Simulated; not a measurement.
**Structures of Te$_{2}$Pt: which is lowest?**

Plane-wave DFT with scalar-relativistic PAW potentials, cutoff 420 eV, Γ-centred meshes chosen by cell and gap, Gaussian smearing with energies taken to zero width. Every cell was relaxed (cell and atoms) in a run of its own, within the symmetry of its start. Functional: PBE.

Relaxed structures (starts from databases or built by putting these elements on another compound's sites):
A. R-3m, 3 atoms in the computed cell, a = 4.030 Å, c = 18.632 Å; sites (symmetry × multiplicity) Te 3m × 6, Pt -3m × 3; start: built
B. P-3m1, 3 atoms in the computed cell, a = 4.088 Å, c = 5.395 Å; sites (symmetry × multiplicity) Te 3m. × 2, Pt -3m. × 1; start: database

**Question.** Rank them by energy. Could pressure change the order?

**Answer.**
| structure | group | E − E(lowest) (meV/atom) | V (Å³/atom) | gap on mesh (eV) |
| --- | --- | --- | --- | --- |
| B | P-3m1 | 0.0 | 26.03 | 0.00 |
| A | R-3m | 19.8 | 29.12 | 0.00 |

B is lowest, 20 meV/atom under A. The lowest is also the densest of these, so pressure wouldn't bring one of the others in at first order. Other structures may lie lower than all of these, and vibrations aren't counted.

Spin-orbit coupling is left out, which matters for the bands of heavy elements.

Time and hardware: of two timed runs behind this (PBE cell relaxation; inputs of 3 atoms), the shorter took 54 s of wall time and the longer 1.9 min, on one thread of Intel Xeon 6975P-C (Granite Rapids), where recorded. Some hosts were shared with other jobs. The program was a development build.
